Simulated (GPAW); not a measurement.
KNbO3: band structure with PBE+U

Crystal: KNbO3.

```xyz
5
Lattice="4.0292 0.0000 0.0000 0.0000 4.0292 0.0000 0.0000 0.0000 4.0292" Properties=species:S:1:pos:R:3 pbc="T T T"
Nb    2.0146    2.0146    2.0146
K     0.0000    0.0000    0.0000
O     2.0146    2.0146    0.0000
O     2.0146    0.0000    2.0146
O     0.0000    2.0146    2.0146
```

Measurements of this composition are mostly on another form, of space group No. 38.

```
Program                   : GPAW 26.7.0
Task                      : band structure
Functional                : PBE
Potentials or basis       : GPAW PAW data sets (gpaw-data 1.2.1)
Cutoff                    : 800 eV
Basis                     : pw
k mesh                    : 7 × 7 × 7
Occupations               : fermi-dirac, width 0.05 eV
Spin                      : collinear spin, ferromagnetic start, spin-orbit coupling
Starting moments          : [0.5, 0.0, 0.0, 0.0, 0.0] μB
Hubbard terms             : Nb d U = 8 eV
U projector left unscaled : no
Charge                    : 0.1
Maxiter                   : 60
Band path                 : GXMGRX,MR
Band points               : 100
spin axis theta (degrees) : 0
spin axis phi (degrees)   : 0
Soc after scf             : second variation
Convergence               : density=1e-05 energy=1e-05
```

```
Pressure   : 0.3 GPa
Net moment : 0.00 μB per cell
```

Run time: 6.8 min on 1 thread of Arm Neoverse V1, on a shared host, peak memory 1.1 GiB.

Caveat: the cell carries a net charge on a neutralising background, which shifts energy and pressure; spin-orbit coupling was added after a scalar SCF, so levels and gaps hold it while energy, forces, pressure and moments don't. The state reached can hang on the start; a lower one may exist.
